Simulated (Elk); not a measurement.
# LuN: Kohn–Sham core eigenvalues

```xyz
2
Lattice="0.0000 2.3620 2.3620 2.3620 0.0000 2.3620 2.3620 2.3620 0.0000" Properties=species:S:1:pos:R:3 pbc="T T T"
Lu    0.0000    0.0000    0.0000
N     2.3620    2.3620    2.3620
```

Atoms are numbered in the order listed.

Structure from Materials Project entry mp-1102 (possibly hypothetical), not relaxed further.

Level of theory: DFT, PBE, all-electron APW+lo, Dirac cores, scalar-relativistic bands in Elk 11.2.3 with local patches.

Sampling and basis: a Γ-centred 12×12×12 k mesh, Fermi–Dirac smearing of 0.0544 eV, R·Kmax = 8 on the mean sphere radius, lmax = 10, no spin polarisation; no run of a second program bears this one out, and levels, gaps and moments can depend on Elk's basis and start.

Levels are Kohn–Sham eigenvalues in eV below the Fermi level. Cores are solved by the Dirac equation on point nuclei, without Breit or QED terms; the bands are scalar-relativistic. These are initial-state values: measured binding energies are usually larger (except deep s levels of the heaviest atoms), while splittings and shifts carry over better.

N2 (sphere radius 1.60 bohr, 5.93 e inside): 1s 375.17

(1) List the core levels of Lu1.

(2) What are the spin–orbit splittings of the core shells of Lu1?

Answers

(1) 1s 63158.9, 2s 10739.2, 2p1/2 10248.8, 2p3/2 9131.2, 3s 2428.9, 3p1/2 2212.2, 3p3/2 1973.79, 3d3/2 1606.51, 3d5/2 1554.47, 4s 478.45, 4p1/2 390.25, 4p3/2 336.00, 4d3/2 191.13, 4d5/2 181.22.

(2) 2p 1117.6 eV, 3p 238.4 eV, 3d 52.0 eV, 4p 54.2 eV, 4d 9.9 eV.

Cost: the Elk run behind this (2 atoms in its input) took 93 s of wall time on one thread (processor not recorded).
